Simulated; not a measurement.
# MnBr2: a single-point run

Wanted: a converged single-point run for MnBr2, and a check of what comes out. The structure is shown as the input types it.

The COD entry's cell or inner coordinates are ideal or old and differ from later refinements, so a difference from it is no clean test against experiment.

Method: DFT, r2SCAN, PAW with the program's default frozen-core files, scalar-relativistic.

1 further run of the same task is left out (it didn't finish).

### 1 The structure to begin with

The structure is trigonal, space group P-3m1 (No. 164). The conventional cell has a = 3.820 Å, b = 3.820 Å, c = 6.190 Å, α = 90.00°, β = 90.00°, γ = 120.00°. Mn (site symmetry -3m) has 6 Br at 2.69 Å as nearest neighbours. Br (site symmetry 3m) is surrounded by 3 Mn at 2.69 Å.

Coordinates:

```
CELL_PARAMETERS angstrom
3.82000 0.00000 0.00000
-1.91000 3.30822 0.00000
0.00000 0.00000 6.19000
ATOMIC_POSITIONS crystal
Mn 0.00000 0.00000 0.00000
Br 0.33333 0.66667 0.25000
Br 0.66667 0.33333 0.75000
```

### 2 Running it

input.yaml reads:

```yaml
crystal:
  lattice:
    - [3.82, 0.0, 0.0]
    - [-1.91, 3.3082170425, 0.0]
    - [0.0, 0.0, 6.19]
  atoms:
    - { symbol: Mn, position: [0.0, 0.0, 0.0], spin: 4.0 }
    - { symbol: Br, position: [0.3333333333, 0.6666666667, 0.25] }
    - { symbol: Br, position: [0.6666666667, 0.3333333333, 0.75] }
magnetization:
  spin_polarized: true
kpoints:
  mp_grid: { grid: [8, 8, 4] }
scf:
  occupations: { method: fermi_dirac, width: 0.03 }
  max_iter: 60
hamiltonian:
  xc: r2scan
  pseudopotentials: { kind: paw }
output:
  forces: true
  stress: true
  eigenvalues: true
  populations: true
basis:
  ecutrho_ratio: 2
```

Started as:

```sh
$ dft run input.yaml --threads 2 --pin off --max-ram 6144MiB --backend cpu --events-out ev --progress --plain --runs-dir out
```

What happens when this is run?

This run ends as converged, with warnings (cutoff below recommended, stability check not made). Its log warns: «basis.ecutrho_ratio = 2 (ecutrho = 1000 eV) is below the records' recommended 2000 eV»

In the input, basis.ecutrho_ratio is 2. The risk: density grid too coarse. It still converged here, which does not make the setting sound.

To check: delete basis.ecutrho_ratio (the default then holds).

Timing: of two timed runs behind this (inputs of 3 atoms), the shorter took 7.5 s of wall time and the longer 9 s, on 2 threads of Intel Xeon 6975P-C (Granite Rapids). The hosts were shared, and the program was a development build.
